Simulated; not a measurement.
**TaTl$_{3}$S$_{4}$: input, output and frames of a trajectory**

These are results of DFT PBEsol, scalar-relativistic, plane waves, PAW, not measurements. Settings: plane waves to 420 eV, k-mesh 2×2×2 (shifted by 0.5, 0.5, 0.5 steps), Fermi–Dirac smearing 0.039 eV. The mesh is coarse. Spin–orbit coupling is left out, which can shift energies with elements as heavy as these. No spin polarisation.

16 atoms, starting at 1.01 times the perfect crystal's volume (space group I-43m, the cell as given, not relaxed at this level); Langevin thermostat and barostat at 450 K (friction 0.02 fs⁻¹), target pressure 10 GPa; 30 steps of 1.5 fs. The run is short and not equilibrated. 

The run converged.

Time: 92 s on 4 threads of Arm Neoverse V2 (shared host), peak memory 1.2 GiB.

Command:
```bash
dft run input.yaml --threads 4 --pin off --max-ram 5120MiB --backend cpu --events-out ev --progress --plain --runs-dir out
```

Input:
```yaml
crystal:
  lattice:
    - [7.6954819148, 0.0, 0.0]
    - [0.0, 7.6954819148, 0.0]
    - [0.0, 0.0, 7.6954819148]
  atoms:
    - { symbol: Ta, position: [0.0, 0.0, 0.0] }
    - { symbol: Ta, position: [0.5, 0.5, 0.5] }
    - { symbol: Tl, position: [0.5, 0.0, 0.0] }
    - { symbol: Tl, position: [0.0, 0.5, 0.5] }
    - { symbol: Tl, position: [0.0, 0.5, 0.0] }
    - { symbol: Tl, position: [0.5, 0.0, 0.5] }
    - { symbol: Tl, position: [0.0, 0.0, 0.5] }
    - { symbol: Tl, position: [0.5, 0.5, 0.0] }
    - { symbol: S, position: [0.18, 0.18, 0.18] }
    - { symbol: S, position: [0.68, 0.68, 0.68] }
    - { symbol: S, position: [0.68, 0.32, 0.32] }
    - { symbol: S, position: [0.18, 0.82, 0.82] }
    - { symbol: S, position: [0.32, 0.32, 0.68] }
    - { symbol: S, position: [0.82, 0.82, 0.18] }
    - { symbol: S, position: [0.32, 0.68, 0.32] }
    - { symbol: S, position: [0.82, 0.18, 0.82] }
basis:
  ecutwfc: 420
kpoints:
  mp_grid: { grid: [2, 2, 2], shift: [0.5, 0.5, 0.5] }
hamiltonian:
  xc: pbesol
scf:
  occupations: { method: fermi_dirac, width: 0.0388 }
  lower_state_search: "off"
  convergence: { dr2_threshold: 1.0e-07 }
output:
  forces: true
  stress: true
md:
  timestep: 1.5
  n_steps: 30
  ensemble: npt_langevin
  temperature: 450.0
  initial_velocities: maxwell_boltzmann
  seed: 76636
  friction: 0.02
  pressure: 10.0
```

Output (its end):
```
...
  E_kinetic    = 3604.525685
  E_local      = -8023.087419  (includes V_loc(G=0)·N_el)
  E_nonlocal   = 2189.285422
  E_hartree    = 2923.911232
  E_xc         = -2589.559581
  E_vxc        = -1976.374587  (∫ρ·V_xc dr)
  E_paw        = -81315.881603  (= ΣΔE_a)
  E_vpaw       = -1898.884748  (= ΣTr[D̂ρ^β])
  E_aug_tail   = 0.000525  (compensation charges beyond the density's cutoff)
  E_ewald      = -11264.059990
  E_core_change = 1.152478  (= ΣΔE_core)
  E_smearing   = -0.000000  (= −TS)
  E_closure    = -0.000000  (closes the sum)
  Σ components = -94473.713251   (vs F -94473.713251, Δ=0.00e0)
--- Forces (eV/Å), atoms counted from 1 ---
  atom   1  Ta     1.20135360     0.36252052    -0.21974035
  atom   2  Ta     0.96611427     0.32705476     1.05552731
  atom   3  Tl    -0.54537013     0.01314664    -0.25442342
  atom   4  Tl     0.10195589    -0.11351757    -0.15536392
  atom   5  Tl    -0.36642779    -0.30736106     0.04071840
  atom   6  Tl     0.16149595     0.23774032     0.41671231
  atom   7  Tl     0.15479965     0.24932245     0.44931632
  atom   8  Tl     0.03997848    -0.01652520    -0.12623888
  atom   9  S     -0.27798355    -0.45656461    -0.23653223
  atom  10  S     -0.88508757    -0.16741624    -0.58791093
  atom  11  S      0.12250023    -0.15162153    -0.02064385
  atom  12  S      0.00034355     0.55793632     0.20431783
  atom  13  S     -0.16689896    -0.16033299    -0.00538965
  atom  14  S     -0.01136623    -0.69322004     0.07795488
  atom  15  S     -0.72358806    -0.09127460    -0.37743060
  atom  16  S      0.22818119     0.41011192    -0.26087405
  max |Σ_I F_I| component: 8.83e-7 eV/Å
--- Stress (GPa, compression-positive) ---
       10.282376      -0.476544      -0.448591
       -0.476544      10.332142      -1.126369
       -0.448591      -1.126369      10.553268
  P = ⅓ Tr σ = 10.3893 GPa (103.893 kbar)
--- MD trajectory: 30 steps, t = 0.0 → 45.0 fs ---
  final state: T = 1439.2 K   F+E_penalty+E_count = -94473.71320199 eV   E_kin = 2.976524 eV
  conserved energy: peak-to-peak 1.124e-2 eV (7.025e-4 eV/atom) at the most on one of 3 selections of grids, which stood over 13.5 fs
  cell: V = 348.3020 Å³ at the end; means of 31 rows, the approach among them: V = 394.0396 Å³, P_inst = 7.8814 GPa
  mean static stress (GPa): xx 7.4242  yy 7.4302  zz 7.5351  yz 0.2895  xz 0.2276  xy 0.5968
  the result is of one more SCF, on plane waves selected at the last cell: its energy does not rank with the rows'
```

Frames along the run (Å, eV/Å; dE is the potential energy from the first frame):

```xyz
16
Lattice="7.695 0.000 0.000 0.000 7.695 0.000 0.000 0.000 7.695" Properties=species:S:1:pos:R:3:forces:R:3 pbc="T T T" time_fs=0.00 dE_eV=0.0000 T_K=422
Ta    0.000    0.000    0.000    0.000    0.000    0.000
Ta    3.848    3.848    3.848    0.000    0.000    0.000
Tl    3.848    0.000    0.000    0.000    0.000    0.000
Tl    0.000    3.848    3.848    0.000    0.000    0.000
Tl    0.000    3.848    0.000    0.000    0.000    0.000
Tl    3.848    0.000    3.848    0.000    0.000    0.000
Tl    0.000    0.000    3.848    0.000    0.000    0.000
Tl    3.848    3.848    0.000    0.000    0.000    0.000
S     1.385    1.385    1.385   -1.158   -1.158   -1.158
S     5.233    5.233    5.233   -1.158   -1.158   -1.158
S     5.233    2.463    2.463   -1.158    1.158    1.158
S     1.385    6.310    6.310   -1.158    1.158    1.158
S     2.463    2.463    5.233    1.158    1.158   -1.158
S     6.310    6.310    1.385    1.158    1.158   -1.158
S     2.463    5.233    2.463    1.158   -1.158    1.158
S     6.310    1.385    6.310    1.158   -1.158    1.158
16
Lattice="7.683 0.000 0.000 0.000 7.683 0.000 0.000 0.000 7.683" Properties=species:S:1:pos:R:3:forces:R:3 pbc="T T T" time_fs=3.00 dE_eV=-0.2305 T_K=428
Ta    0.002   -0.002   -0.001   -0.147   -0.055   -0.161
Ta    3.840    3.843    3.842   -0.046    0.023   -0.109
Tl    3.842    0.002    0.008    0.008   -0.007   -0.005
Tl    0.000    3.840    3.836    0.001    0.005    0.003
Tl    0.004    3.840    0.000   -0.017    0.003   -0.012
Tl    3.842   -0.005    3.844    0.010    0.011    0.010
Tl   -0.007   -0.001    3.841    0.012    0.006    0.009
Tl    3.842    3.845   -0.001   -0.004    0.013    0.006
S     1.364    1.378    1.357   -0.967   -1.005   -0.951
S     5.214    5.207    5.211   -0.987   -0.974   -0.981
S     5.220    2.475    2.458   -1.065    1.022    1.063
S     1.381    6.298    6.302   -1.083    1.109    1.095
S     2.468    2.472    5.220    1.021    1.012   -1.037
S     6.311    6.306    1.388    1.069    1.072   -1.099
S     2.464    5.243    2.475    1.066   -1.125    1.043
S     6.296    1.379    6.299    1.129   -1.110    1.127
16
Lattice="7.628 0.000 0.000 0.000 7.628 0.000 0.000 0.000 7.628" Properties=species:S:1:pos:R:3:forces:R:3 pbc="T T T" time_fs=7.50 dE_eV=-0.7582 T_K=615
Ta    0.005   -0.007   -0.002   -0.471   -0.180   -0.371
Ta    3.813    3.818    3.818   -0.181   -0.010   -0.392
Tl    3.816    0.002    0.022    0.022   -0.016   -0.011
Tl   -0.001    3.810    3.798    0.013    0.005    0.009
Tl    0.007    3.812    0.001   -0.044    0.008   -0.027
Tl    3.813   -0.015    3.819    0.029    0.039    0.025
Tl   -0.017   -0.008    3.812    0.027    0.029    0.018
Tl    3.813    3.824   -0.003   -0.009    0.024    0.027
S     1.324    1.354    1.306   -0.443   -0.528   -0.407
S     5.160    5.136    5.152   -0.504   -0.470   -0.493
S     5.172    2.483    2.447   -0.759    0.666    0.749
S     1.356    6.263    6.263   -0.740    0.792    0.789
S     2.474    2.475    5.173    0.620    0.621   -0.664
S     6.282    6.278    1.383    0.776    0.749   -0.840
S     2.459    5.219    2.483    0.772   -0.903    0.734
S     6.250    1.349    6.269    0.893   -0.826    0.855
16
Lattice="7.569 0.000 0.000 0.000 7.569 0.000 0.000 0.000 7.569" Properties=species:S:1:pos:R:3:forces:R:3 pbc="T T T" time_fs=10.50 dE_eV=-0.9939 T_K=611
Ta    0.006   -0.010   -0.004   -0.729   -0.355   -0.503
Ta    3.784    3.790    3.792   -0.319   -0.117   -0.800
Tl    3.787    0.001    0.030    0.026   -0.024   -0.009
Tl   -0.003    3.781    3.764    0.026   -0.003    0.008
Tl    0.011    3.782    0.002   -0.071    0.017   -0.038
Tl    3.784   -0.020    3.793    0.043    0.063    0.030
Tl   -0.023   -0.013    3.783    0.042    0.054    0.017
Tl    3.782    3.800   -0.004   -0.010    0.027    0.053
S     1.292    1.335    1.269    0.080   -0.039    0.118
S     5.107    5.070    5.097    0.022    0.070    0.041
S     5.123    2.477    2.433   -0.468    0.354    0.459
S     1.331    6.223    6.219   -0.369    0.449    0.451
S     2.475    2.467    5.123    0.194    0.217   -0.251
S     6.247    6.243    1.374    0.465    0.421   -0.562
S     2.451    5.183    2.476    0.478   -0.649    0.454
S     6.205    1.318    6.233    0.590   -0.484    0.534
16
Lattice="7.499 0.000 0.000 0.000 7.499 0.000 0.000 0.000 7.499" Properties=species:S:1:pos:R:3:forces:R:3 pbc="T T T" time_fs=13.50 dE_eV=-0.9428 T_K=569
Ta    0.008   -0.013   -0.004   -1.046   -0.625   -0.663
Ta    3.747    3.753    3.760   -0.563   -0.232   -1.420
Tl    3.754    0.002    0.036    0.024   -0.031   -0.003
Tl   -0.004    3.744    3.724    0.042   -0.005    0.012
Tl    0.016    3.748    0.004   -0.099    0.030   -0.054
Tl    3.749   -0.025    3.762    0.057    0.086    0.028
Tl   -0.026   -0.018    3.746    0.060    0.083    0.019
Tl    3.746    3.769   -0.006   -0.013    0.025    0.088
S     1.257    1.315    1.232    0.753    0.613    0.784
S     5.040    4.995    5.033    0.746    0.778    0.757
S     5.072    2.467    2.418   -0.116   -0.033    0.088
S     1.304    6.178    6.165    0.106   -0.007    0.017
S     2.470    2.452    5.062   -0.349   -0.309    0.295
S     6.201    6.199    1.365    0.079    0.015   -0.208
S     2.436    5.137    2.460    0.150   -0.357    0.148
S     6.156    1.283    6.187    0.170   -0.031    0.114
16
Lattice="7.383 0.000 0.000 0.000 7.383 0.000 0.000 0.000 7.383" Properties=species:S:1:pos:R:3:forces:R:3 pbc="T T T" time_fs=18.00 dE_eV=-0.1673 T_K=393
Ta    0.010   -0.018   -0.007   -1.546   -1.071   -0.674
Ta    3.684    3.693    3.704   -0.990   -0.325   -2.624
Tl    3.700    0.003    0.046    0.005   -0.039   -0.001
Tl   -0.004    3.683    3.661    0.070   -0.006    0.015
Tl    0.028    3.692    0.008   -0.153    0.055   -0.079
Tl    3.695   -0.030    3.708    0.083    0.116    0.033
Tl   -0.029   -0.025    3.683    0.087    0.133    0.022
Tl    3.687    3.715   -0.008   -0.013    0.016    0.145
S     1.210    1.287    1.186    1.868    1.713    1.876
S     4.940    4.882    4.936    2.014    1.996    2.015
S     4.987    2.442    2.394    0.496   -0.678   -0.557
S     1.259    6.100    6.074    1.027   -0.881   -0.850
S     2.456    2.419    4.962   -1.347   -1.284    1.313
S     6.116    6.120    1.344   -0.565   -0.672    0.405
S     2.412    5.066    2.423   -0.386    0.105   -0.331
S     6.076    1.233    6.109   -0.651    0.823   -0.708
16
Lattice="7.308 0.000 0.000 0.000 7.308 0.000 0.000 0.000 7.308" Properties=species:S:1:pos:R:3:forces:R:3 pbc="T T T" time_fs=21.00 dE_eV=0.6861 T_K=284
Ta    0.008   -0.021   -0.009   -1.679   -1.418   -0.515
Ta    3.643    3.652    3.666   -1.218   -0.190   -3.270
Tl    3.666    0.002    0.052   -0.027   -0.039   -0.010
Tl   -0.004    3.646    3.622    0.102   -0.016    0.016
Tl    0.036    3.657    0.011   -0.191    0.070   -0.091
Tl    3.660   -0.031    3.673    0.101    0.122    0.050
Tl   -0.031   -0.028    3.641    0.113    0.169    0.030
Tl    3.650    3.680   -0.009   -0.007    0.009    0.176
S     1.186    1.271    1.164    2.504    2.348    2.499
S     4.889    4.810    4.879    2.735    2.699    2.738
S     4.934    2.423    2.380    0.938   -1.148   -1.037
S     1.235    6.044    6.012    1.596   -1.412   -1.396
S     2.444    2.397    4.904   -2.019   -1.960    1.995
S     6.053    6.067    1.335   -0.954   -1.092    0.769
S     2.394    5.019    2.396   -0.729    0.415   -0.646
S     6.025    1.206    6.056   -1.263    1.443   -1.308
16
Lattice="7.243 0.000 0.000 0.000 7.243 0.000 0.000 0.000 7.243" Properties=species:S:1:pos:R:3:forces:R:3 pbc="T T T" time_fs=24.00 dE_eV=1.5285 T_K=253
Ta    0.006   -0.025   -0.011   -1.550   -1.569   -0.227
Ta    3.607    3.617    3.632   -1.448    0.051   -3.520
Tl    3.635    0.002    0.058   -0.069   -0.043   -0.019
Tl   -0.004    3.615    3.586    0.140   -0.022    0.013
Tl    0.043    3.628    0.010   -0.224    0.059   -0.094
Tl    3.632   -0.034    3.644    0.116    0.130    0.077
Tl   -0.033   -0.029    3.603    0.137    0.200    0.047
Tl    3.616    3.650   -0.008    0.000   -0.004    0.186
S     1.173    1.259    1.152    2.857    2.709    2.852
S     4.850    4.750    4.835    3.213    3.153    3.208
S     4.885    2.406    2.367    1.379   -1.607   -1.503
S     1.218    5.988    5.958    2.037   -1.813   -1.840
S     2.426    2.375    4.858   -2.500   -2.453    2.482
S     5.998    6.017    1.326   -1.283   -1.444    1.079
S     2.381    4.981    2.370   -1.023    0.664   -0.900
S     5.973    1.184    6.012   -1.782    1.988   -1.842
16
Lattice="7.186 0.000 0.000 0.000 7.186 0.000 0.000 0.000 7.186" Properties=species:S:1:pos:R:3:forces:R:3 pbc="T T T" time_fs=27.00 dE_eV=2.1291 T_K=342
Ta    0.004   -0.028   -0.014   -1.279   -1.520    0.081
Ta    3.574    3.584    3.599   -1.492    0.403   -3.191
Tl    3.607    0.001    0.063   -0.120   -0.051   -0.026
Tl   -0.005    3.587    3.554    0.177   -0.021    0.018
Tl    0.051    3.605    0.008   -0.263    0.030   -0.095
Tl    3.607   -0.037    3.618    0.140    0.148    0.116
Tl   -0.037   -0.030    3.568    0.153    0.226    0.083
Tl    3.584    3.623   -0.007    0.009   -0.016    0.182
S     1.168    1.255    1.151    2.903    2.744    2.910
S     4.821    4.705    4.807    3.260    3.203    3.244
S     4.846    2.392    2.353    1.736   -1.987   -1.885
S     1.207    5.933    5.908    2.276   -2.000   -2.092
S     2.405    2.349    4.826   -2.720   -2.673    2.680
S     5.944    5.968    1.317   -1.451   -1.645    1.246
S     2.373    4.954    2.346   -1.269    0.832   -1.100
S     5.914    1.168    5.973   -2.059    2.327   -2.169
16
Lattice="7.120 0.000 0.000 0.000 7.120 0.000 0.000 0.000 7.120" Properties=species:S:1:pos:R:3:forces:R:3 pbc="T T T" time_fs=31.50 dE_eV=2.3562 T_K=782
Ta   -0.001   -0.029   -0.014   -0.243   -1.077    0.512
Ta    3.529    3.543    3.559   -0.922    0.743   -2.206
Tl    3.576   -0.001    0.068   -0.241   -0.067   -0.049
Tl   -0.006    3.555    3.515    0.198   -0.020    0.004
Tl    0.061    3.580    0.010   -0.321   -0.060   -0.075
Tl    3.577   -0.041    3.589    0.174    0.193    0.190
Tl   -0.044   -0.029    3.525    0.172    0.246    0.159
Tl    3.547    3.589   -0.005    0.024   -0.026    0.139
S     1.183    1.261    1.178    2.322    2.123    2.343
S     4.802    4.666    4.784    2.604    2.631    2.612
S     4.806    2.360    2.320    1.761   -2.037   -1.915
S     1.197    5.848    5.842    2.140   -1.766   -1.975
S     2.360    2.310    4.800   -2.587   -2.526    2.517
S     5.871    5.910    1.308   -1.494   -1.748    1.290
S     2.366    4.931    2.313   -1.477    0.889   -1.230
S     5.833    1.154    5.924   -2.111    2.503   -2.317
16
Lattice="7.088 0.000 0.000 0.000 7.088 0.000 0.000 0.000 7.088" Properties=species:S:1:pos:R:3:forces:R:3 pbc="T T T" time_fs=34.50 dE_eV=2.1102 T_K=1142
Ta   -0.004   -0.029   -0.012    0.502   -0.678    0.556
Ta    3.504    3.521    3.536   -0.204    0.840   -1.223
Tl    3.561   -0.003    0.072   -0.320   -0.064   -0.086
Tl   -0.006    3.541    3.496    0.184   -0.037   -0.021
Tl    0.069    3.570    0.012   -0.356   -0.127   -0.053
Tl    3.562   -0.042    3.576    0.183    0.200    0.241
Tl   -0.048   -0.028    3.500    0.182    0.248    0.226
Tl    3.529    3.573   -0.004    0.036   -0.032    0.079
S     1.205    1.273    1.207    1.679    1.451    1.711
S     4.813    4.657    4.785    1.724    1.896    1.790
S     4.789    2.331    2.290    1.490   -1.759   -1.623
S     1.202    5.795    5.800    1.735   -1.288   -1.573
S     2.324    2.284    4.794   -2.196   -2.119    2.103
S     5.824    5.880    1.304   -1.341   -1.659    1.156
S     2.358    4.918    2.291   -1.482    0.843   -1.200
S     5.788    1.154    5.891   -1.816    2.284   -2.083
16
Lattice="7.065 0.000 0.000 0.000 7.065 0.000 0.000 0.000 7.065" Properties=species:S:1:pos:R:3:forces:R:3 pbc="T T T" time_fs=37.50 dE_eV=1.8023 T_K=1403
Ta   -0.004   -0.027   -0.010    1.079   -0.349    0.359
Ta    3.486    3.504    3.517    0.434    0.875   -0.309
Tl    3.552   -0.007    0.077   -0.400   -0.047   -0.133
Tl   -0.006    3.531    3.480    0.163   -0.061   -0.051
Tl    0.077    3.564    0.013   -0.384   -0.180   -0.027
Tl    3.551   -0.045    3.568    0.186    0.201    0.297
Tl   -0.051   -0.030    3.479    0.190    0.249    0.308
Tl    3.516    3.558   -0.005    0.047   -0.029    0.019
S     1.231    1.289    1.239    1.051    0.810    1.094
S     4.838    4.657    4.798    0.768    1.121    0.908
S     4.779    2.300    2.258    1.107   -1.340   -1.193
S     1.221    5.750    5.763    1.205   -0.696   -1.049
S     2.289    2.260    4.800   -1.669   -1.581    1.536
S     5.782    5.860    1.301   -1.090   -1.506    0.951
S     2.346    4.912    2.270   -1.336    0.646   -1.029
S     5.748    1.164    5.861   -1.350    1.885   -1.682
16
Lattice="7.044 0.000 0.000 0.000 7.044 0.000 0.000 0.000 7.044" Properties=species:S:1:pos:R:3:forces:R:3 pbc="T T T" time_fs=42.00 dE_eV=1.4913 T_K=1474
Ta   -0.004   -0.026   -0.009    1.342    0.082   -0.016
Ta    3.471    3.485    3.497    0.833    0.584    0.668
Tl    3.549   -0.012    0.083   -0.511   -0.012   -0.211
Tl   -0.005    3.524    3.466    0.126   -0.098   -0.114
Tl    0.087    3.565    0.012   -0.388   -0.259    0.018
Tl    3.544   -0.051    3.565    0.173    0.225    0.376
Tl   -0.053   -0.031    3.456    0.179    0.248    0.402
Tl    3.508    3.542   -0.004    0.047   -0.014   -0.077
S     1.271    1.310    1.287    0.203   -0.009    0.253
S     4.882    4.670    4.824   -0.341    0.238   -0.094
S     4.776    2.250    2.211    0.506   -0.618   -0.470
S     1.259    5.698    5.709    0.431    0.135   -0.258
S     2.232    2.226    4.826   -0.725   -0.667    0.551
S     5.726    5.833    1.305   -0.481   -1.066    0.465
S     2.331    4.917    2.242   -0.971    0.192   -0.641
S     5.693    1.194    5.821   -0.423    1.040   -0.853
16
Lattice="7.036 0.000 0.000 0.000 7.036 0.000 0.000 0.000 7.036" Properties=species:S:1:pos:R:3:forces:R:3 pbc="T T T" time_fs=45.00 dE_eV=1.5098 T_K=1439
Ta   -0.002   -0.026   -0.008    1.201    0.363   -0.220
Ta    3.465    3.476    3.488    0.966    0.327    1.056
Tl    3.548   -0.015    0.085   -0.545    0.013   -0.254
Tl   -0.004    3.523    3.462    0.102   -0.114   -0.155
Tl    0.093    3.570    0.013   -0.366   -0.307    0.041
Tl    3.543   -0.054    3.565    0.161    0.238    0.417
Tl   -0.054   -0.032    3.446    0.155    0.249    0.449
Tl    3.505    3.534   -0.005    0.040   -0.017   -0.126
S     1.300    1.325    1.322   -0.278   -0.457   -0.237
S     4.911    4.678    4.847   -0.885   -0.167   -0.588
S     4.783    2.221    2.183    0.122   -0.152   -0.021
S     1.287    5.676    5.673    0.000    0.558    0.204
S     2.192    2.206    4.847   -0.167   -0.160   -0.005
S     5.693    5.813    1.312   -0.011   -0.693    0.078
S     2.322    4.921    2.224   -0.724   -0.091   -0.377
S     5.659    1.223    5.795    0.228    0.410   -0.261
```